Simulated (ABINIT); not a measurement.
Crystal: AlRh.

```
CELL_PARAMETERS angstrom
2.97732 0.00000 0.00000
0.00000 2.97732 0.00000
0.00000 0.00000 2.97732
ATOMIC_POSITIONS crystal
Rh 0.50000 0.50000 0.50000
Al 0.00000 0.00000 0.00000
```

The cell comes from a database or a generator and needn't be the stable form of this composition.

Program: ABINIT 10.8.3 (patched build). Alike in all runs: task band structure; potentials or basis JTH PAW PBE v2.0; no spin polarisation; cell as given; k mesh 9 × 9 × 9; cutoff (eV) 517; smearing fermi-dirac 0.05 eV.

**Question.** Order these runs on this cell by their pressure, lowest first.
A. level BLYP
B. level AM05
C. level LDA
D. level r2SCAN
E. level SCAN

**Answer.** C (-4.9 GPa), E (-3.2 GPa), B (-1.6 GPa), D (0.7 GPa), A (11.9 GPa).

Caveats: the PAW data sets were made with another functional, which shifts forces and pressure a little.

Time and hardware: 5 timed runs behind this (inputs of 2 atoms) took 18 to 78 s of wall time each (median 25 s), on one thread of Arm Neoverse V1. The hosts were shared, so the times are rough.
